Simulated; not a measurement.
BI3: field gradients at two levels of theory

Cell: an entry of the Crystallography Open Database (COD), its atoms then relaxed with PBE in this cell.

Space group P6_3/m (No. 176); a = 6.9909, c = 7.3642 Å, γ = 120.00°.

| site | Wyckoff | site symmetry | x | y | z |
| --- | --- | --- | --- | --- | --- |
| B | 2c | -6.. | 0.3333 | 0.6667 | 0.2500 |
| I | 6h | m.. | 0.0398 | 0.3536 | 0.2500 |

One atom of each set is listed.

First run. Method: Kohn–Sham DFT, PBE, plane waves and PAW, scalar-relativistic, 420 eV cutoff, Γ-centred 5×5×4 k-points, Fermi–Dirac smearing 0.02 eV.

| site | V_zz (10²¹ V/m²) | η |
| --- | --- | --- |
| B | 2.00 | 0.00 |
| I | 70.4 | 0.49 |

Second run. The same atoms and settings, except that spin–orbit coupling is included (fully relativistic PAW files).

Task: What does the second run give?

Result: 

```
site  V_zz     η  change of V_zz
   B  1.94  0.00           -0.06
   I  69.8  0.48           -0.63
```

The largest change of V_zz is on I, from 70.4 to 69.8. In per cent, |V_zz| changes by -3 on B, -1 on I (all sites that start above 0.5).

Of two timed runs behind this (inputs of 8 atoms), the shorter took 15 s of wall time and the longer 39 s, on 4 threads of Intel Xeon Platinum 8375C (Ice Lake). Launch command: `dft run input.yaml --threads 4 --pin off --max-ram 10240MiB --backend cpu --events-out ev --progress --plain --runs-dir out`. The hosts were shared, and the program was a development build.
